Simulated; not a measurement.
## Ionic part of the dielectric constant of GaP at 35 GPa, mode by mode

Computed with DFT PBE, scalar-relativistic, plane waves, PAW. Plane waves to 420 eV; Γ-centred k mesh 10×10×10; fixed occupations. No spin polarisation. Phonons by linear response, acoustic sum rule imposed.

It takes space group F-43m (No. 216, cubic). Conventional cell: a = 5.052 Å, b = 5.052 Å, c = 5.052 Å, α = 90.00°, β = 90.00°, γ = 90.00°. Around Ga (site symmetry -43m) lie 4 P at 2.19 Å. P (site symmetry -43m) is surrounded by 4 Ga at 2.19 Å.

The real crystal has changed phase below this pressure. The run warned that the force constants aren't converged on this k mesh, so the frequencies and all that is formed from them are rough.

The primitive cell has V = 32.23 Å³ and ε∞,yy = 9.688. Each polar mode adds Δε = (4.92064×10⁷/V)·S/ν² along y, with S its oscillator strength in e²/amu, ν in cm⁻¹ and V in Å³.

Q: From these modes, find each Δε and ε0,yy.
```tsv
ν (cm⁻¹)	S_yy (e²/amu)
468.3	0.1473
```

A:
```csv
ν (cm⁻¹),Δε
468.3,1.03
```

The sum is 1.025, so ε0,yy = 10.71; the run's tensor has 10.71.

Q: Where do the longitudinal modes lie for a wave vector along y?

A: At 492 cm⁻¹. The Lyddane–Sachs–Teller product Π(ν_LO/ν_TO)² = 1.11 matches ε0/ε∞ = 1.11.

Cost: 1 run of about 1.7 core-minutes, on Intel Xeon Platinum 8259CL (Skylake/Cascade Lake) (shared hosts).

The static response of compressed GaP is overwhelmingly electronic: the lattice adds only 1.03 to an ε∞ of 9.688. The bond is largely covalent, with a modest electronegativity difference between Ga and P, so the optical displacement carries a limited dipole. The short, stiff bonds also hold the transverse mode at high frequency, and the ionic term falls as the inverse square of that frequency. The same weak polarity, screened by the large electronic background, keeps the longitudinal mode at 492 cm⁻¹, not far above the transverse one at 468.3 cm⁻¹. PBE probably exaggerates this screening, since it usually underestimates the gap, and would then make the splitting somewhat too small.

Cubic symmetry makes the result along y valid for every direction. The Lyddane–Sachs–Teller agreement shows internal consistency, not independent accuracy, because both sides rest on the same oscillator strength and ε∞. A single pressure can't separate bond stiffening from any change in the effective charges.
